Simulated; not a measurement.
# Ni3Pt: properties at the relaxed cell

Aim: for Ni3Pt, compute bands, density of states and charges, compare with the cell as listed and fit an equation of state.

Program: an electronic-structure code. Level of theory: DFT PBE, scalar-relativistic, plane waves, PAW. These are calculated values, not measurements.

1 further run of the same task is left out (set aside as unsound or not needed).

## Step 1: The structure to begin with

The structure is cubic, space group Pm-3m (No. 221). Conventional cell: a = 3.656 Å, b = 3.656 Å, c = 3.656 Å, α = 90.00°, β = 90.00°, γ = 90.00°. Around Ni (site symmetry 4/mmm) lie 8 Ni at 2.59 Å and 4 Pt at 2.59 Å. Around Pt (site symmetry m-3m) lie 12 Ni at 2.59 Å.

Structure file:

```xyz
4
Lattice="3.6559 0.0000 0.0000 0.0000 3.6559 0.0000 0.0000 0.0000 3.6559" Properties=species:S:1:pos:R:3 pbc="T T T"
Ni    1.8279    0.0000    1.8279
Ni    0.0000    1.8279    1.8279
Ni    1.8279    1.8279    0.0000
Pt    0.0000    0.0000    0.0000
```

It goes back to an entry of the Materials Project, which need not be the stable form.

This cell was relaxed beforehand with the same method: volume 12.22 Å³/atom, gap on the mesh none (metal), site moments up to 0.8 μB.

## Step 2: Electronic structure at the relaxed geometry

Contents of input.yaml:

```yaml
crystal:
  lattice:
    - [3.6558742618, 0.0, 0.0]
    - [0.0, 3.6558742618, 0.0]
    - [0.0, 0.0, 3.6558742618]
  atoms:
    - { symbol: Ni, position: [0.5, 0.0, 0.5], spin: 0.83 }
    - { symbol: Ni, position: [0.0, 0.5, 0.5], spin: 0.83 }
    - { symbol: Ni, position: [0.5, 0.5, 0.0], spin: 0.83 }
    - { symbol: Pt, position: [0.0, 0.0, 0.0], spin: 0.4 }
basis:
  ecutwfc: 420
kpoints:
  mp_grid: { grid: [12, 12, 12] }
  band_path:
    path:
      - [[0.0, 0.0, 0.0], [0.0, 0.5, 0.0], [0.5, 0.5, 0.0], [0.0, 0.0, 0.0], [0.5, 0.5, 0.5], [0.0, 0.5, 0.0]]
      - [[0.5, 0.5, 0.5], [0.5, 0.5, 0.0]]
    npoints: 14
hamiltonian:
  xc: pbe
scf:
  occupations: { method: gaussian, width: 0.1 }
  n_extra_bands: 10
output:
  forces: true
  stress: true
  eigenvalues: true
  populations: true
  dos: { projected: true, de: 0.02, nscf_kmesh: { grid: [18, 18, 18] } }
  bader: true
  write_density: true
  write_potential: true
  elf: true
  volumetric_format: npy
magnetization:
  spin_polarized: true
checkpoint:
  read: start.run
  write: ck
  compress: false
  write_wavefunctions: false
  write_every: 100000
```

Run with:

```console
$ dft run input.yaml --threads 1 --pin off --max-ram 2560MiB --backend cpu --events-out ev --progress --plain --runs-dir out
```

The program printed:

```text
Warning: checkpoint.read: spin seed differs: saved 3e7381d164e9…, current 5b712e35ac40…; the loaded state replaces the seed-built initial guess (but the starting_ns of a DFT+U solve that opens without the state's occupation matrices), so the run may converge into the producing seed's basin, or, where the symmetry group that follows from this deck's starting moments and starting_ns does not hold the saved magnetisation, lose that magnetisation at its first build. Where atoms have moved since the state was saved, this difference can also decide whether moments are moved with them. A self-consistent run of this deck without the state starts from its starting moments and, under a DFT+U term, its starting_ns
Warning: RAYON_NUM_THREADS=1 ignored (pool sized by the plan → 1); use --threads N
scf.n_extra_bands = 10 over 36 filled bands (N_el = 72.0): the run solves 46 bands
Engine: dft, aarch64-unknown-linux-gnu
Pseudopotentials: kind: paw
Pseudopotential: Ni, paw, valence charge 18, recommended cutoff 420 eV (normal), Ni.paw
Pseudopotential: Pt, paw, valence charge 18, recommended cutoff 420 eV (normal), Pt.paw
Functional definition: PBE
  parameter kappa = 0.804
  parameter beta = 0.06672455060314922
  exchange = pbe_x(kappa = kappa, mu = beta*pi^2/3)
  correlation = pbe_c(beta = beta)
Crystal: 4 atoms, lattice volume = 48.862 Å³
Basis set: ecut = 420 eV, 949 PW (Γ), exchange–correlation on 50×50×50 points (8 copies of the dense FFT grid, shifted against one another)
Bands: 46, of which v1, the nominal top of the filled ones, is band 36 counted from 1 (35 counted from 0)
Symmetry: 48 space group operations
Space group: Pm-3m (ITA 221), of the structure as read, at distance tolerance 3.7e-5 Å
Magnetic group: BNS 221.92 (UNI 1594), of the structure as read, at distance tolerance 3.7e-5 Å
k-points: 84 of 1728
Non-local potential: Ni, projectors of the file, l = 0: 3, l = 1: 2, l = 2: 3, l = 3: 1
Non-local potential: Pt, projectors of the file, l = 0: 3, l = 1: 2, l = 2: 2, l = 3: 1
PAW form: soft (Blöchl's): semilocal exchange-correlation on the pseudo side does not see the compensation charge
PAW one-centre angular grid: Ni, 590 points (default); XC on 64 Gauss nodes
PAW one-centre angular grid: Pt, 590 points (default); XC on 64 Gauss nodes
Initial density: read from a saved state, or passed on in memory by an earlier SCF of this step, an earlier step, the calling program or the single point that the run made first
Stability of the state it starts from, as read at its close in the collinear treatment: not read negative (Ritz values of 1 − χ₀K, real part plus size of imaginary part, from 0.36 to 0.68, by its mixing steps under the symmetry group of the SCF that read it); its run was given moments
Starting moments: Σ|m| = 2.89 μB on 4 of 4 sites; this step starts from the density that it was given
Initial wavefunctions: pseudopotential atomic-orbital guess
Functional: x = pbe(κ = 0.804, μ = 0.2195149727645171), c = pbe(β = 0.06672455060314922)
iter 1 solved again at ethr=3.78e-8 eV; its pass at ethr=3.10e-3 eV (dr2=2.72e-5 eV) is discarded
SCF iter   1: F=—  HF=-30042.472548 eV  |F-HF|=—  |Δ(HF+E_count)|=         —  Δρ=1.24e-6 (↑9.70e-7 ↓1.24e-6)  dr2=1.51e-9  dr2_m=1.93e-11  M=2.516 μB ∫|m|=2.800 μB  β_m=0.30  ethr=3.78e-8  ⟨swp⟩=3.1  Hψ=48139  notcnv=0
eigensolver tolerance schedule: the retry pair's looser diagonalisation over-reported the residual by 18046.80 of it (diagonalisation noise at 0.28 of the residual, at the tolerance the schedule requests for it); recorded, not acted on — ethr = c·dr2/N_el stays at c = 1.0e-1
preconditioner: auto → Kerker (q_TF=auto, 2.910 Å⁻¹)  [metal: Δε(μ)=0.006 eV  Ē_g=9.912 eV  σ=0.100 eV  W_gap=0.03  n_scr=18 (ndim 8)  ℏωp=33.6 eV  f_vac=0.000  D(μ)=6.91/eV (n_scr^D=92)]
spin=Collinear: Kerker preconditioning applied to the charge; magnetization (m = ρ↑ − ρ↓) channel mixes plain (no charge-response kernel on spin).
SCF iter   2: F=-30042.472548 eV  HF=-30042.472548 eV  |F-HF|=2.58e-9  |Δ(HF+E_count)|=   3.86e-9  Δρ=1.91e-6 (↑9.00e-7 ↓1.91e-6)  dr2=2.54e-9  dr2_m=1.22e-10  M=2.516 μB ∫|m|=2.800 μB  ethr=2.09e-12  ⟨swp⟩=10.8  Hψ=50135  notcnv=0
SCF 1 converged in 2 iterations: F = -30042.472548 eV  dr2 = 2.54e-9
NSCF: frozen V_eff on 86 k-points
NSCF: frozen V_eff on 220 k-points
SCF converged after 2 iterations
Magnetization: 2.5158 μB (37.2579 up, 34.7421 down)
Absolute magnetization: 2.8018 μB (∫|ρ↑−ρ↓|, with the PAW one-centre terms)
Spin contamination: 0.0296 ħ² per cell (⟨S²⟩ above its minimum at these occupations)
Per-site moments (μB) at R_I (Å): [(0.7578650603053776, 1.0663510611947093), (0.7578650603053776, 1.0663510611947093), (0.7578650603053776, 1.0663510611947093), (0.3597977053642019, 1.0663510611947093)]
Free energy (F): -30042.472548 eV
Harris-Foulkes:  -30042.472548 eV  (|F-HF|=2.58e-9)
Internal energy: -30042.438019 eV  (E = F + TS)
E sigma→0 (E₀):  -30042.455284 eV
Entropy (-TS):   -0.034528 eV (-8.632 meV/atom)
Fermi energy:    19.265333 eV
--- Per-component energies (eV) ---
  E_band       = -993.468788
  E_kinetic    = 1482.726156
  E_local      = -12056.528107  (includes V_loc(G=0)·N_el)
  E_nonlocal   = 2110.218623
  E_hartree    = 4985.025402
  E_xc         = -515.708501
  E_vxc        = -630.244302  (∫ρ·V_xc dr)
  E_paw        = -14346.126377  (= ΣΔE_a)
  E_vpaw       = -1869.699417  (= ΣTr[D̂ρ^β])
  E_aug_tail   = 0.001584  (compensation charges beyond the density's cutoff)
  E_ewald      = -11702.046800
  E_smearing   = -0.034528  (= −TS)
  E_closure    = -0.000000  (closes the sum)
  Σ components = -30042.472548   (vs F -30042.472548, Δ=0.00e0)
--- Forces (eV/Å), atoms counted from 1 ---
  atom   1  Ni     0.00000000     0.00000000     0.00000000
  atom   2  Ni     0.00000000     0.00000000     0.00000000
  atom   3  Ni     0.00000000     0.00000000     0.00000000
  atom   4  Pt     0.00000000     0.00000000    -0.00000000
  max |Σ_I F_I| component: 1.30e-28 eV/Å
--- Stress (GPa, compression-positive) ---
        0.032555       0.000000      -0.000000
        0.000000       0.032555       0.000000
        0.000000       0.000000       0.032555
  P = ⅓ Tr σ = 0.0326 GPa (0.326 kbar)
--- Band table (eV; the first three rows and the last of 168) ---
  k-point 0 ↑: bands = ["-84.3722", "-84.3525", "-84.3525", "-79.3131", "-44.7961", "-44.7961", "-44.7961", "-44.7549", "-44.7549", "-44.7549", "-44.6830", "-44.6830", "-44.6830", "-33.5518", "-33.5518", "-33.5518", "9.9167", "13.3996", "13.3996", "14.2856", "14.2856", "14.2856", "14.9144", "16.7069", "16.7069", "16.7069", "17.9169", "17.9169", "18.5230", "18.5895", "18.5895", "18.5895", "18.9076", "18.9076", "19.2478", "19.2478", "19.2478", "21.4148", "21.4148", "21.4148", "27.2397", "29.2196", "29.2196", "31.5710", "31.5710", "31.5710"]
  k-point 1 ↑: bands = ["-84.3719", "-84.3528", "-84.3525", "-79.3131", "-44.7952", "-44.7952", "-44.7947", "-44.7552", "-44.7552", "-44.7550", "-44.6844", "-44.6836", "-44.6836", "-33.5526", "-33.5519", "-33.5519", "10.0075", "13.4420", "13.4493", "14.3115", "14.3195", "14.3195", "14.9417", "16.6741", "16.7314", "16.7314", "17.8857", "17.9285", "18.4656", "18.4656", "18.4953", "18.5896", "18.8522", "18.8732", "19.0315", "19.0315", "19.2457", "20.9739", "21.7723", "21.7723", "27.4742", "29.1385", "29.5609", "31.5078", "31.5635", "31.5635"]
  k-point 2 ↑: bands = ["-84.3710", "-84.3536", "-84.3525", "-79.3131", "-44.7926", "-44.7926", "-44.7908", "-44.7559", "-44.7559", "-44.7551", "-44.6885", "-44.6853", "-44.6853", "-33.5546", "-33.5520", "-33.5520", "10.2754", "13.5629", "13.5816", "14.3861", "14.4204", "14.4204", "15.0212", "16.5804", "16.8039", "16.8039", "17.7944", "17.9619", "18.0584", "18.0584", "18.4061", "18.5897", "18.6891", "18.7047", "18.7047", "18.7854", "19.2400", "19.9766", "22.5682", "22.5682", "27.7980", "28.9189", "30.5984", "31.2986", "31.2986", "31.3666"]
  k-point 83 ↓: bands = ["-83.4146", "-83.4146", "-83.4146", "-79.0952", "-43.8922", "-43.8783", "-43.8783", "-43.8783", "-43.7917", "-43.7917", "-43.7917", "-43.7662", "-43.7662", "-33.2917", "-33.2917", "-33.2917", "13.6349", "13.6349", "13.6349", "14.6519", "16.4058", "16.4058", "17.3533", "17.3533", "17.3533", "17.5604", "17.5604", "17.5604", "18.6742", "18.9236", "18.9236", "18.9236", "19.2910", "19.2910", "19.2910", "19.5739", "19.5739", "19.5739", "19.6168", "19.6168", "24.1250", "25.8609", "25.8609", "25.8609", "38.1004", "38.1004"]
--- Löwdin populations: 4 sites ---
  site symbol       q [e]    m [muB]
     0     Ni     17.6983     0.7375
     1     Ni     17.6983     0.7375
     2     Ni     17.6983     0.7375
     3     Pt     18.0997     0.4038
  spilling = 0.011187 (of n_electrons = 72.000000)
--- Bader charges: 4 sites ---
  site symbol  charge [e]  shift [e]    m [muB]
     0     Ni      0.2021     0.0027     0.7314
     1     Ni      0.2021     0.0027     0.7314
     2     Ni      0.2021     0.0027     0.7314
     3     Pt     -0.6062     0.0080     0.3215
  estimated error of the sums over rays = 4.2e-4 e
```

Run time: 2.6 min. Hardware: 1 thread of Arm Neoverse N1, shared host; peak memory 0.63 GiB.

start.run is the saved state of the run that this one goes on from.

Site by site:

| atom | moment in the atom's sphere (μB) | Löwdin electrons | Bader charge (e) | Bader volume (Å³) |
| --- | --- | --- | --- | --- |
| Ni1 | 0.76 | 17.70 | +0.20 | 10.7 |
| Ni2 | 0.76 | 17.70 | +0.20 | 10.7 |
| Ni3 | 0.76 | 17.70 | +0.20 | 10.7 |
| Pt4 | 0.36 | 18.10 | -0.61 | 16.9 |

The Löwdin counts miss 0.81 of the 72 electrons, which the atomic orbitals do not span, so they are no charges.

bands.tsv at the labelled points (eV, zero at the Fermi level; the bands nearest the Fermi level):

| point | band 37 up | band 33 dn | band 34 dn | band 35 dn | band 36 dn | band 37 dn | band 38 up | band 38 dn |
| --- | --- | --- | --- | --- | --- | --- | --- | --- |
| Γ | -0.02 | 0.25 | 0.25 | 0.77 | 0.77 | 0.77 | 2.15 | 2.12 |
| X | -0.68 | -0.82 | -0.80 | -0.37 | -0.26 | 0.25 | -0.05 | 0.76 |
| M | 0.59 | -0.67 | -0.64 | -0.64 | -0.59 | 1.23 | 0.59 | 1.23 |
| Γ | -0.02 | 0.25 | 0.25 | 0.77 | 0.77 | 0.77 | 2.15 | 2.12 |
| R | -0.41 | 0.03 | 0.03 | 0.03 | 0.31 | 0.31 | -0.31 | 0.31 |
| X | -0.68 | -0.82 | -0.80 | -0.37 | -0.26 | 0.25 | -0.05 | 0.76 |
| R | -0.41 | 0.03 | 0.03 | 0.03 | 0.31 | 0.31 | -0.31 | 0.31 |
| M | 0.59 | -0.67 | -0.64 | -0.64 | -0.59 | 1.23 | 0.59 | 1.23 |

Counts of states by energy window (eV from the Fermi level), total and by projection:

```
from  to  total  Ni 4s  Ni 3d  Pt 5d
  -8  -7   0.50   0.28   0.01   0.02
  -7  -6   0.71   0.32   0.05   0.09
  -6  -5   3.32   0.80   0.74   1.54
  -5  -4   5.20   0.25   1.81   2.91
  -4  -3   4.14   0.21   2.18   1.52
  -3  -2   7.89   0.26   6.51   0.82
  -2  -1   9.56   0.18   8.18   0.90
  -1   0   8.39   0.14   6.93   1.19
   0   1   3.40   0.28   2.42   0.51
   1   2   1.01   0.25   0.34   0.11
   2   3   1.14   0.27   0.23   0.12
   3   4   0.96   0.22   0.13   0.06
   4   5   0.77   0.15   0.08   0.03
   5   6   0.73   0.14   0.06   0.02
```

Below -8 eV lie 32 or so more states.

Density in a lattice plane of the grid's cell (edges 3.66 and 3.66 Å, at 0.000 of the third edge), which holds Ni and Pt.

Values in e/Å³, 12 rows by 12 columns:
```
 9.98  7.92  3.82  1.07  0.37  0.21  0.17  0.21  0.37  1.07  3.82  7.92
 5.16  3.82  1.68  0.63  0.33  0.26  0.26  0.26  0.33  0.63  1.68  3.82
 1.38  1.07  0.63  0.41  0.38  0.49  0.60  0.49  0.38  0.41  0.63  1.07
 0.40  0.37  0.33  0.38  0.84  2.62  4.37  2.62  0.84  0.38  0.33  0.37
 0.19  0.21  0.26  0.49  2.62 12.78 24.92 12.78  2.62  0.49  0.26  0.21
 0.13  0.17  0.26  0.60  4.37 24.92 51.03 24.92  4.37  0.60  0.26  0.17
 0.19  0.21  0.26  0.49  2.62 12.78 24.92 12.78  2.62  0.49  0.26  0.21
 0.40  0.37  0.33  0.38  0.84  2.62  4.37  2.62  0.84  0.38  0.33  0.37
 1.38  1.07  0.63  0.41  0.38  0.49  0.60  0.49  0.38  0.41  0.63  1.07
 5.16  3.82  1.68  0.63  0.33  0.26  0.26  0.26  0.33  0.63  1.68  3.82
 9.98  7.92  3.82  1.07  0.37  0.21  0.17  0.21  0.37  1.07  3.82  7.92
12.01  9.98  5.16  1.38  0.40  0.19  0.13  0.19  0.40  1.38  5.16  9.98
```
Columns run along the first of these edges and rows up along the second, over one cell in 12 and 12 even steps from the bottom left corner. Atoms in the plane (fractional): Ni at (0.50, 0.50), Pt at (0.00, 0.00).

ELF in the same plane.

Values, 12 rows by 12 columns:
```
0.68 0.66 0.56 0.36 0.27 0.23 0.20 0.23 0.27 0.36 0.56 0.66
0.62 0.56 0.42 0.31 0.27 0.21 0.18 0.21 0.27 0.31 0.42 0.56
0.41 0.36 0.31 0.29 0.21 0.17 0.18 0.17 0.21 0.29 0.31 0.36
0.27 0.27 0.27 0.21 0.18 0.26 0.31 0.26 0.18 0.21 0.27 0.27
0.22 0.23 0.21 0.17 0.26 0.41 0.53 0.41 0.26 0.17 0.21 0.23
0.20 0.20 0.18 0.18 0.31 0.53 0.69 0.53 0.31 0.18 0.18 0.20
0.22 0.23 0.21 0.17 0.26 0.41 0.53 0.41 0.26 0.17 0.21 0.23
0.27 0.27 0.27 0.21 0.18 0.26 0.31 0.26 0.18 0.21 0.27 0.27
0.41 0.36 0.31 0.29 0.21 0.17 0.18 0.17 0.21 0.29 0.31 0.36
0.62 0.56 0.42 0.31 0.27 0.21 0.18 0.21 0.27 0.31 0.42 0.56
0.68 0.66 0.56 0.36 0.27 0.23 0.20 0.23 0.27 0.36 0.56 0.66
0.67 0.68 0.62 0.41 0.27 0.22 0.20 0.22 0.27 0.41 0.62 0.68
```
Columns run along the first of these edges and rows up along the second, over one cell in 12 and 12 even steps from the bottom left corner. Atoms in the plane (fractional): Ni at (0.50, 0.50), Pt at (0.00, 0.00).

Both are smooth fields of the valence electrons: close to the nuclei they are not physical.

Spin density (up less down) in a lattice plane of the grid's cell (edges 3.66 and 3.66 Å, at 0.000 of the third edge), which holds Ni and Pt.

Values in e/Å³, 12 rows by 12 columns:
```
 0.11  0.14  0.09  0.02  0.00  0.00  0.00  0.00  0.00  0.02  0.09  0.14
 0.07  0.09  0.06  0.01  0.00 -0.01  0.00 -0.01  0.00  0.01  0.06  0.09
 0.03  0.02  0.01  0.00  0.00  0.01  0.01  0.01  0.00  0.00  0.01  0.02
 0.00  0.00  0.00  0.00  0.04  0.13  0.14  0.13  0.04  0.00  0.00  0.00
 0.00  0.00 -0.01  0.01  0.13  0.73  1.22  0.73  0.13  0.01 -0.01  0.00
 0.00  0.00  0.00  0.01  0.14  1.22  2.69  1.22  0.14  0.01  0.00  0.00
 0.00  0.00 -0.01  0.01  0.13  0.73  1.22  0.73  0.13  0.01 -0.01  0.00
 0.00  0.00  0.00  0.00  0.04  0.13  0.14  0.13  0.04  0.00  0.00  0.00
 0.03  0.02  0.01  0.00  0.00  0.01  0.01  0.01  0.00  0.00  0.01  0.02
 0.07  0.09  0.06  0.01  0.00 -0.01  0.00 -0.01  0.00  0.01  0.06  0.09
 0.11  0.14  0.09  0.02  0.00  0.00  0.00  0.00  0.00  0.02  0.09  0.14
 0.16  0.11  0.07  0.03  0.00  0.00  0.00  0.00  0.00  0.03  0.07  0.11
```
Columns run along the first of these edges and rows up along the second, over one cell in 12 and 12 even steps from the bottom left corner. Atoms in the plane (fractional): Ni at (0.50, 0.50), Pt at (0.00, 0.00).

## Step 3: Back to the database's cell

Contents of input.yaml:

```yaml
crystal:
  lattice:
    - [3.62456679, 0.0, 0.0]
    - [0.0, 3.62456679, 0.0]
    - [0.0, 0.0, 3.62456679]
  atoms:
    - { symbol: Ni, position: [0.5, 0.0, 0.5], spin: 0.83 }
    - { symbol: Ni, position: [0.0, 0.5, 0.5], spin: 0.83 }
    - { symbol: Ni, position: [0.5, 0.5, 0.0], spin: 0.83 }
    - { symbol: Pt, position: [0.0, 0.0, 0.0], spin: 0.4 }
basis:
  ecutwfc: 420
kpoints:
  mp_grid: { grid: [12, 12, 12] }
hamiltonian:
  xc: pbe
scf:
  occupations: { method: gaussian, width: 0.1 }
output:
  forces: true
  stress: true
  eigenvalues: true
  populations: true
magnetization:
  spin_polarized: true
```

Run with:

```console
$ dft run input.yaml --threads 1 --pin off --max-ram 2560MiB --backend cpu --events-out ev --progress --plain --runs-dir out
```

The program printed, shortened:

```text
Warning: RAYON_NUM_THREADS=1 ignored (pool sized by the plan → 1); use --threads N
[...]
Pseudopotentials: kind: paw
Pseudopotential: Ni, paw, valence charge 18, recommended cutoff 420 eV (normal), Ni.paw
Pseudopotential: Pt, paw, valence charge 18, recommended cutoff 420 eV (normal), Pt.paw
Functional definition: PBE
[...]
Crystal: 4 atoms, lattice volume = 47.618 Å³
Basis set: ecut = 420 eV, 925 PW (Γ), exchange–correlation on 50×50×50 points (8 copies of the dense FFT grid, shifted against one another)
Bands: 45, of which v1, the nominal top of the filled ones, is band 36 counted from 1 (35 counted from 0)
Symmetry: 48 space group operations
Space group: Pm-3m (ITA 221), of the structure as read, at distance tolerance 3.6e-5 Å
Magnetic group: BNS 221.92 (UNI 1594), of the structure as read, at distance tolerance 3.6e-5 Å
k-points: 84 of 1728
[...]
Starting moments: Σ|m| = 2.89 μB on 4 of 4 sites
[...]
Free energy (F): -30042.450922 eV
[...]
E sigma→0 (E₀):  -30042.433576 eV
Entropy (-TS):   -0.034693 eV (-8.673 meV/atom)
Fermi energy:    19.905166 eV
[...]
--- Forces (eV/Å), atoms counted from 1 ---
  atom   1  Ni     0.00000000    -0.00000000    -0.00000000
  atom   2  Ni     0.00000000    -0.00000000     0.00000000
  atom   3  Ni     0.00000000    -0.00000000     0.00000000
  atom   4  Pt    -0.00000000     0.00000000    -0.00000000
[...]
--- Stress (GPa, compression-positive) ---
        5.668640       0.000000      -0.000000
       -0.000000       5.668640       0.000000
        0.000000       0.000000       5.668640
  P = ⅓ Tr σ = 5.6686 GPa (56.686 kbar)
--- Band table (eV; the first three rows and the last of 168) ---
[...]
--- Löwdin populations: 4 sites ---
  site symbol       q [e]    m [muB]
     0     Ni     17.7013     0.7093
     1     Ni     17.7013     0.7093
     2     Ni     17.7013     0.7093
     3     Pt     18.0880     0.3963
  spilling = 0.011222 (of n_electrons = 72.000000)
```

Wall time 59 s (1 thread of Arm Neoverse N1, shared host); peak memory 0.58 GiB.

By site:

| atom | moment in the atom's sphere (μB) | Löwdin electrons |
| --- | --- | --- |
| Ni1 | 0.73 | 17.70 |
| Ni2 | 0.73 | 17.70 |
| Ni3 | 0.73 | 17.70 |
| Pt4 | 0.35 | 18.09 |

The Löwdin counts miss 0.81 of the 72 electrons, which the atomic orbitals do not span, so they are no charges.

## Step 4: Point at V/V0 = 0.97

Edit input.yaml of step 3 so:

```diff
@@ -2,5 +2,5 @@
   lattice:
-    - [3.62456679, 0.0, 0.0]
-    - [0.0, 3.62456679, 0.0]
-    - [0.0, 0.0, 3.62456679]
+    - [3.618943714, 0.0, 0.0]
+    - [0.0, 3.618943714, 0.0]
+    - [0.0, 0.0, 3.618943714]
   atoms:
```

Run with:

```console
$ dft run input.yaml --threads 1 --pin off --max-ram 2560MiB --backend cpu --events-out ev --progress --plain --runs-dir out
```

The program printed, shortened:

```text
Warning: RAYON_NUM_THREADS=1 ignored (pool sized by the plan → 1); use --threads N
[...]
Pseudopotentials: kind: paw
Pseudopotential: Ni, paw, valence charge 18, recommended cutoff 420 eV (normal), Ni.paw
Pseudopotential: Pt, paw, valence charge 18, recommended cutoff 420 eV (normal), Pt.paw
Functional definition: PBE
[...]
Crystal: 4 atoms, lattice volume = 47.396 Å³
Basis set: ecut = 420 eV, 925 PW (Γ), exchange–correlation on 50×50×50 points (8 copies of the dense FFT grid, shifted against one another)
Bands: 45, of which v1, the nominal top of the filled ones, is band 36 counted from 1 (35 counted from 0)
Symmetry: 48 space group operations
Space group: Pm-3m (ITA 221), of the structure as read, at distance tolerance 3.6e-5 Å
Magnetic group: BNS 221.92 (UNI 1594), of the structure as read, at distance tolerance 3.6e-5 Å
k-points: 84 of 1728
[...]
Starting moments: Σ|m| = 2.89 μB on 4 of 4 sites
[...]
Free energy (F): -30042.442361 eV
[...]
E sigma→0 (E₀):  -30042.425009 eV
Entropy (-TS):   -0.034704 eV (-8.676 meV/atom)
Fermi energy:    20.022500 eV
[...]
--- Forces (eV/Å), atoms counted from 1 ---
  atom   1  Ni     0.00000000    -0.00000000     0.00000000
  atom   2  Ni     0.00000000     0.00000000     0.00000000
  atom   3  Ni     0.00000000     0.00000000     0.00000000
  atom   4  Pt    -0.00000000     0.00000000     0.00000000
[...]
--- Stress (GPa, compression-positive) ---
        6.755610       0.000000       0.000000
       -0.000000       6.755610       0.000000
        0.000000       0.000000       6.755610
  P = ⅓ Tr σ = 6.7556 GPa (67.556 kbar)
--- Band table (eV; the first three rows and the last of 168) ---
[...]
--- Löwdin populations: 4 sites ---
  site symbol       q [e]    m [muB]
     0     Ni     17.7020     0.7033
     1     Ni     17.7020     0.7033
     2     Ni     17.7020     0.7033
     3     Pt     18.0858     0.3943
  spilling = 0.011227 (of n_electrons = 72.000000)
```

Run time: 59 s. Hardware: 1 thread of Arm Neoverse N1, shared host; peak memory 0.58 GiB.

By site:

| atom | moment in the atom's sphere (μB) | Löwdin electrons |
| --- | --- | --- |
| Ni1 | 0.72 | 17.70 |
| Ni2 | 0.72 | 17.70 |
| Ni3 | 0.72 | 17.70 |
| Pt4 | 0.35 | 18.09 |

The Löwdin counts miss 0.81 of the 72 electrons, which the atomic orbitals do not span, so they are no charges.

(Part 1 of 2 ends here.)
